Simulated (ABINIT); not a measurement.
# ScF3 (Pm-3m) in ABINIT: further runs

The runs below take ScF3 through relaxation of cell and atoms, single point, with LDA, PBEsol, PBE.

All numbers are computed with ABINIT 10.8.3 (patched build); they aren't measurements. Logs are shortened: lines on timing, memory, paths and dates and some standing lists are left out, and cuts for length are marked. The log counts tension as positive stress, the text compression.

### 1 Starting point

The structure is cubic, space group Pm-3m (No. 221). The conventional cell has a = 4.012 Å, b = 4.012 Å, c = 4.012 Å, α = 90.00°, β = 90.00°, γ = 90.00°. Around Sc (site symmetry m-3m) lie 6 F at 2.01 Å. F (site symmetry 4/mmm) has 2 Sc at 2.01 Å as nearest neighbours.

### 2 Relaxation of cell and atoms, LDA

Input file run.abi:

```
# Pseudopotentials
pp_dirpath "./"
pseudos "Sc.upf, F.upf"

# Structure
acell 3*1.0
rprim
     7.5824315888     0.0000000000     0.0000000000
     0.0000000000     7.5824315888     0.0000000000
     0.0000000000     0.0000000000     7.5824315888
ntypat 2
znucl 21 9
natom 4
typat 1 2 2 2
chkprim 0
chksymtnons 0
tolsym 1.0e-6
xred
            0.0            0.0            0.0
            0.0            0.0            1/2
            0.0            1/2            0.0
            1/2            0.0            0.0

# Plane-wave basis
ecut 36.0
ecutsm 0.5

# k points
kptopt 1
ngkpt 5 5 5
nshiftk 1
shiftk 0.0 0.0 0.0

# Exchange and correlation
ixc 7

# Bands and occupations
nband 20
occopt 3
tsmear 0.05 eV

# SCF cycle
nstep 80
tolvrs 1.0e-12

# Output
iomode 3
prteig 0
prtebands 0
prtwf 0
prtden 0

# Relaxation
ionmov 22
optcell 2
ntime 50
tolmxf 2.0e-5
dilatmx 1.08
```

Potentials or basis: PseudoDojo NC SR LDA v0.4.1 standard.

Run with:

```sh
$ abinit run.abi > log 2>&1
```

run.abo:

```text
.Version 10.8.3 of ABINIT
 Symmetries : space group Pm -3 m (#221); Bravais cP (primitive cubic)
================================================================================
 Values of the parameters that define the memory need of the present run
     intxc =       0    ionmov =      22      iscf =       7    lmnmax =       6
     lnmax =       6     mgfft =      48  mpssoang =       3    mqgrid =    3001
     natom =       4  nloc_mem =       1    nspden =       1   nspinor =       1
    nsppol =       1      nsym =      48    n1xccc =    2501    ntypat =       2
    occopt =       3   xclevel =       1
       mpw =        5697          nfft =      110592          nkpt =          10
================================================================================
================================================================================

--------------------------------------------------------------------------------
------------- Echo of variables that govern the present computation ------------
--------------------------------------------------------------------------------
 -outvars: echo values of preprocessed input variables --------
            acell      1.0000000000E+00  1.0000000000E+00  1.0000000000E+00 Bohr
              amu      4.49559100E+01  1.89984032E+01
          chkprim           0
      chksymtnons           0
          dilatmx      1.08000000E+00
             ecut      3.60000000E+01 Hartree
           ecutsm      5.00000000E-01 Hartree
           ionmov          22
              ixc           7
         kptrlatt        5    0    0      0    5    0      0    0    5
          kptrlen      3.79121579E+01
            natom           4
            nband          20
            ngfft          48      48      48
             nkpt          10
            nstep          80
             nsym          48
            ntime          50
           ntypat           2
           occopt           3
          optcell           2
           prtden           0
        prtebands           0
           prteig           0
            prtwf           0
            rprim      7.5824315888E+00  0.0000000000E+00  0.0000000000E+00
                       0.0000000000E+00  7.5824315888E+00  0.0000000000E+00
                       0.0000000000E+00  0.0000000000E+00  7.5824315888E+00
          spgroup         221
           tolmxf      2.00000000E-05
           tolsym      1.00000000E-06
           tolvrs      1.00000000E-12
           tsmear      1.83746611E-03 Hartree
            typat      1  2  2  2
           xangst      0.0000000000E+00  0.0000000000E+00  0.0000000000E+00
                       0.0000000000E+00  0.0000000000E+00  2.0062249987E+00
                       0.0000000000E+00  2.0062249987E+00  0.0000000000E+00
                       2.0062249987E+00  0.0000000000E+00  0.0000000000E+00
            xcart      0.0000000000E+00  0.0000000000E+00  0.0000000000E+00
                       0.0000000000E+00  0.0000000000E+00  3.7912157944E+00
                       0.0000000000E+00  3.7912157944E+00  0.0000000000E+00
                       3.7912157944E+00  0.0000000000E+00  0.0000000000E+00
             xred      0.0000000000E+00  0.0000000000E+00  0.0000000000E+00
                       0.0000000000E+00  0.0000000000E+00  5.0000000000E-01
                       0.0000000000E+00  5.0000000000E-01  0.0000000000E+00
                       5.0000000000E-01  0.0000000000E+00  0.0000000000E+00
            znucl       21.00000    9.00000

================================================================================

 chkinp: Checking input parameters for consistency.

================================================================================
== DATASET  1 ==================================================================

--- !DatasetInfo
iteration_state: {dtset: 1, }
dimensions: {natom: 4, nkpt: 10, mband: 20, nsppol: 1, nspinor: 1, nspden: 1, mpw: 5697, }
cutoff_energies: {ecut:  36.0, pawecutdg:  -1.0, }
electrons: {nelect:   3.20000000E+01, charge:   0.00000000E+00, occopt:   3.00000000E+00, tsmear:   1.83746611E-03, }
meta: {optdriver: 0, ionmov: 22, optcell: 2, iscf: 7, paral_kgb: 0, }
...

 Exchange-correlation functional for the present dataset will be:
  LDA: Perdew-Wang 92 LSD fit to Ceperley-Alder data - ixc=7
  J.P.Perdew and Y.Wang, PRB 45, 13244 (1992)

 Real(R)+Recip(G) space primitive vectors, cartesian coordinates (Bohr,Bohr^-1):
 R(1)=  7.5824316  0.0000000  0.0000000  G(1)=  0.1318838  0.0000000  0.0000000
 R(2)=  0.0000000  7.5824316  0.0000000  G(2)=  0.0000000  0.1318838  0.0000000
 R(3)=  0.0000000  0.0000000  7.5824316  G(3)=  0.0000000  0.0000000  0.1318838
 Unit cell volume ucvol=  4.3593878E+02 bohr^3
 Angles (23,13,12)=  9.00000000E+01  9.00000000E+01  9.00000000E+01 degrees

 getcut: wavevector=  0.0000  0.0000  0.0000  ngfft=  48  48  48
         ecut(hartree)=     41.990   => boxcut(ratio)=   2.17016

--- Pseudopotential description ------------------------------------------------
- pspini: atom type   1  psp file is ./Sc.upf
  21.00000  11.00000  180309                  znucl, zion, pspdat
12 -1012 2 -1 1622                            pspcod,pspxc,lmax,lloc,mmax
     nproj     2     2     2

- pspini: atom type   2  psp file is ./F.upf
   9.00000   7.00000  201202                  znucl, zion, pspdat
12 -1012 2 -1 824                             pspcod,pspxc,lmax,lloc,mmax
     nproj     2     2     1

   9.11949645E+02                                ecore*ucvol(ha*bohr**3)
--------------------------------------------------------------------------------

================================================================================

=== [ionmov=22] Limited-memory Broyden-Fletcher-Goldfarb-Shanno method
================================================================================

--- Iteration: ( 1/50) Internal Cycle: (1/1)
--------------------------------------------------------------------------------

---SELF-CONSISTENT-FIELD CONVERGENCE--------------------------------------------
[... 675 lines left out ...]
 Difference of energy with previous step (new-old):
           Absolute (Ha)=-3.90703E-09
           Relative     =-3.19146E-11

 At Broyd/MD step   6, gradients are converged :
  max grad (force/stress) = 1.3606E-06 < tolmxf= 2.0000E-05 ha/bohr (free atoms)

================================================================================

 ----iterations are completed or convergence reached----

 Mean square residual over all n,k,spin=   27.288E-09; max=  41.413E-07
 reduced coordinates (array xred) for    4 atoms
       0.000000000000      0.000000000000      0.000000000000
       0.000000000000      0.000000000000      0.500000000000
       0.000000000000      0.500000000000      0.000000000000
       0.500000000000      0.000000000000      0.000000000000
 rms dE/dt=  0.0000E+00; max dE/dt=  0.0000E+00; dE/dt below (all hartree)
    1       0.000000000000      0.000000000000      0.000000000000
    2       0.000000000000      0.000000000000      0.000000000000
    3       0.000000000000      0.000000000000      0.000000000000
    4       0.000000000000      0.000000000000      0.000000000000

 cartesian coordinates (angstrom) at end:
    1      0.00000000000000     0.00000000000000     0.00000000000000
    2      0.00000000000000     0.00000000000000     1.98508932206967
    3      0.00000000000000     1.98508932206967     0.00000000000000
    4      1.98508932206967     0.00000000000000     0.00000000000000

 cartesian forces (hartree/bohr) at end:
    1     -0.00000000000000    -0.00000000000000    -0.00000000000000
    2     -0.00000000000000    -0.00000000000000    -0.00000000000000
    3     -0.00000000000000    -0.00000000000000    -0.00000000000000
    4     -0.00000000000000    -0.00000000000000    -0.00000000000000
 frms,max,avg= 0.0000000E+00 0.0000000E+00   0.000E+00  0.000E+00  0.000E+00 h/b

 cartesian forces (eV/Angstrom) at end:
    1     -0.00000000000000    -0.00000000000000    -0.00000000000000
    2     -0.00000000000000    -0.00000000000000    -0.00000000000000
    3     -0.00000000000000    -0.00000000000000    -0.00000000000000
    4     -0.00000000000000    -0.00000000000000    -0.00000000000000
 frms,max,avg= 0.0000000E+00 0.0000000E+00   0.000E+00  0.000E+00  0.000E+00 e/A
 length scales=  7.502550308351  7.502550308351  7.502550308351 bohr
              =  3.970178644139  3.970178644139  3.970178644139 angstroms
 Fermi (or HOMO) energy (hartree) =   0.10472   Average Vxc (hartree)=  -0.33307
 Eigenvalues (hartree) for nkpt=  10  k points:
 kpt#   1, nband= 20, wtk=  0.00800, kpt=  0.0000  0.0000  0.0000 (reduced coord)
  -1.73942   -0.96772   -0.96772   -0.96772   -0.80323   -0.79295   -0.79295   -0.14518
  -0.14518   -0.14518   -0.10335   -0.10335   -0.10335   -0.10105   -0.10105   -0.10105
   0.15447    0.15447    0.15447    0.20366
      occupation numbers for kpt#   1
   2.00000    2.00000    2.00000    2.00000    2.00000    2.00000    2.00000    2.00000
   2.00000    2.00000    2.00000    2.00000    2.00000    2.00000    2.00000    2.00000
   0.00000    0.00000    0.00000    0.00000
 prteigrs : prtvol=0 or 1, do not print more k-points.

--- !EnergyTerms
iteration_state     : {dtset: 1, itime: 6, icycle: 1, }
comment             : Components of total free energy in Hartree
kinetic             :  6.59287155132684E+01
hartree             :  4.55034829419845E+01
xc                  : -2.42606766584204E+01
Ewald energy        : -6.50430679932042E+01
psp_core            :  2.15945475759811E+00
local_psp           : -1.40906263727562E+02
non_local_psp       : -5.80316021299306E+00
internal            : -1.22421515379329E+02
'-kT*entropy'       : -1.07843707306650E-14
total_energy        : -1.22421515379329E+02
total_energy_eV     : -3.33125913980521E+03
band_energy         : -1.64237996995941E+01
...

 Cartesian components of stress tensor (hartree/bohr^3)
  sigma(1 1)=  1.36058266E-08  sigma(3 2)=  0.00000000E+00
  sigma(2 2)=  1.36058266E-08  sigma(3 1)=  0.00000000E+00
  sigma(3 3)=  1.36058266E-08  sigma(2 1)=  0.00000000E+00

-Cartesian components of stress tensor (GPa)         [Pressure= -4.0030E-04 GPa]
- sigma(1 1)=  4.00297240E-04  sigma(3 2)=  0.00000000E+00
- sigma(2 2)=  4.00297239E-04  sigma(3 1)=  0.00000000E+00
- sigma(3 3)=  4.00297239E-04  sigma(2 1)=  0.00000000E+00

== END DATASET(S) ==============================================================
================================================================================

 -outvars: echo values of variables after computation  --------
            acell      7.5025503084E+00  7.5025503084E+00  7.5025503084E+00 Bohr
           etotal     -1.2242151538E+02
            fcart     -0.0000000000E+00 -0.0000000000E+00 -0.0000000000E+00
                      -0.0000000000E+00 -0.0000000000E+00 -0.0000000000E+00
                      -0.0000000000E+00 -0.0000000000E+00 -0.0000000000E+00
                      -0.0000000000E+00 -0.0000000000E+00 -0.0000000000E+00
           strten      1.3605826626E-08  1.3605826623E-08  1.3605826608E-08
                       0.0000000000E+00  0.0000000000E+00  0.0000000000E+00
           xangst      0.0000000000E+00  0.0000000000E+00  0.0000000000E+00
                       0.0000000000E+00  0.0000000000E+00  1.9850893221E+00
                       0.0000000000E+00  1.9850893221E+00  0.0000000000E+00
                       1.9850893221E+00  0.0000000000E+00  0.0000000000E+00
             xred      0.0000000000E+00  0.0000000000E+00  0.0000000000E+00
                       0.0000000000E+00  0.0000000000E+00  5.0000000000E-01
                       0.0000000000E+00  5.0000000000E-01  0.0000000000E+00
                       5.0000000000E-01  0.0000000000E+00  0.0000000000E+00
 Calculation completed.
```

It took 4.2 min on 1 thread of Arm Neoverse V1, shared host; peak memory 0.09 GiB.

What came out:

```yaml
Free_energy: -3331.2591 eV
Band_gap_on_the_k_mesh: 6.46 eV, indirect (least direct gap 6.95 eV)
```

Caveat: the cutoff is too short for stress, so the log's stress isn't used; an odd mesh through Γ misses points on the zone boundary, where band edges often lie.

[end of part 1 of 2]
